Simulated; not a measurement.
Input, command and steps of a relaxation.

```yaml
crystal:
  lattice:
    - [4.122235389, 0.0, 0.0]
    - [0.0, 4.122235389, 0.0]
    - [0.0, 0.0, 4.122235389]
  atoms:
    - { symbol: "Y", position: [0.0, 0.0, 0.0] }
    - { symbol: Pt, position: [0.0, 0.5, 0.5] }
    - { symbol: Pt, position: [0.5, 0.0, 0.5] }
    - { symbol: Pt, position: [0.5, 0.5, 0.0] }
basis:
  ecutwfc: 420
kpoints:
  mp_grid: { grid: [10, 10, 10] }
hamiltonian:
  xc: pbe
  dispersion: d3bj
scf:
  occupations: { method: gaussian, width: 0.1 }
output:
  forces: true
  stress: true
  eigenvalues: true
relax:
  adjacent_minimum: "off"
  f_tol: 0.005
  max_steps: 50
  cell: { stress_tol: 0.05 }
```

```bash
dft run input.yaml --threads 1 --pin off --max-ram 2560MiB --backend cpu --events-out ev --progress --plain --runs-dir out
```

Method: DFT PBE+D3(BJ), scalar-relativistic, plane waves, PAW.

Of 6 frames 6 are shown, positions in Å and forces in eV/Å; the SCF threshold varies from step to step. Steps run on the plane waves of an earlier cell, with a Pulay correction in the pressure. The basis is chosen afresh for the last frame, the zero of the energies, and at times for earlier ones too; energy and pressure step there, also at an unchanged geometry. The mark taken_back stands on steps that the optimiser undid.

```xyz
4
Lattice="4.1222 0.0000 0.0000 0.0000 4.1222 0.0000 0.0000 0.0000 4.1222" Properties=species:S:1:pos:R:3:forces:R:3 pbc="T T T" step=1 free_energy_over_end_meV_per_atom=12.84 pressure_GPa=-6.31
Y     0.0000    0.0000    0.0000    0.0000    0.0000    0.0000
Pt    0.0000    2.0611    2.0611    0.0000    0.0000    0.0000
Pt    2.0611    0.0000    2.0611    0.0000    0.0000    0.0000
Pt    2.0611    2.0611    0.0000    0.0000    0.0000    0.0000
4
Lattice="3.9365 0.0000 0.0000 0.0000 3.9365 0.0000 0.0000 0.0000 3.9365" Properties=species:S:1:pos:R:3:forces:R:3 pbc="T T T" step=2 free_energy_over_end_meV_per_atom=114.13 pressure_GPa=24.98 taken_back
Y     0.0000    0.0000    0.0000    0.0000    0.0000    0.0000
Pt    0.0000    1.9683    1.9683    0.0000    0.0000    0.0000
Pt    1.9683    0.0000    1.9683    0.0000    0.0000    0.0000
Pt    1.9683    1.9683    0.0000    0.0000    0.0000    0.0000
4
Lattice="4.0820 0.0000 0.0000 0.0000 4.0820 0.0000 0.0000 0.0000 4.0820" Properties=species:S:1:pos:R:3:forces:R:3 pbc="T T T" step=3 free_energy_over_end_meV_per_atom=0.34 pressure_GPa=-1.33
Y     0.0000    0.0000    0.0000    0.0000    0.0000    0.0000
Pt    0.0000    2.0410    2.0410    0.0000    0.0000    0.0000
Pt    2.0410    0.0000    2.0410    0.0000    0.0000    0.0000
Pt    2.0410    2.0410    0.0000    0.0000    0.0000    0.0000
4
Lattice="4.0715 0.0000 0.0000 0.0000 4.0715 0.0000 0.0000 0.0000 4.0715" Properties=species:S:1:pos:R:3:forces:R:3 pbc="T T T" step=4 free_energy_over_end_meV_per_atom=-0.20 pressure_GPa=0.11
Y     0.0000    0.0000    0.0000    0.0000    0.0000    0.0000
Pt    0.0000    2.0358    2.0358    0.0000    0.0000    0.0000
Pt    2.0358    0.0000    2.0358    0.0000    0.0000    0.0000
Pt    2.0358    2.0358    0.0000    0.0000    0.0000    0.0000
4
Lattice="4.0723 0.0000 0.0000 0.0000 4.0723 0.0000 0.0000 0.0000 4.0723" Properties=species:S:1:pos:R:3:forces:R:3 pbc="T T T" step=5 free_energy_over_end_meV_per_atom=-0.20 pressure_GPa=0.00
Y     0.0000    0.0000    0.0000    0.0000    0.0000    0.0000
Pt    0.0000    2.0361    2.0361    0.0000    0.0000    0.0000
Pt    2.0361    0.0000    2.0361    0.0000    0.0000    0.0000
Pt    2.0361    2.0361    0.0000    0.0000    0.0000    0.0000
4
Lattice="4.0723 0.0000 0.0000 0.0000 4.0723 0.0000 0.0000 0.0000 4.0723" Properties=species:S:1:pos:R:3:forces:R:3 pbc="T T T" step=6 free_energy_over_end_meV_per_atom=0.00 pressure_GPa=0.01
Y     0.0000    0.0000    0.0000    0.0000    0.0000    0.0000
Pt    0.0000    2.0361    2.0361    0.0000    0.0000    0.0000
Pt    2.0361    0.0000    2.0361    0.0000    0.0000    0.0000
Pt    2.0361    2.0361    0.0000    0.0000    0.0000    0.0000
```

The run took 52 s on 1 thread of Arm Neoverse V1 (shared host), peak memory 0.41 GiB.

Spin–orbit coupling is left out, which can shift energies with elements as heavy as these.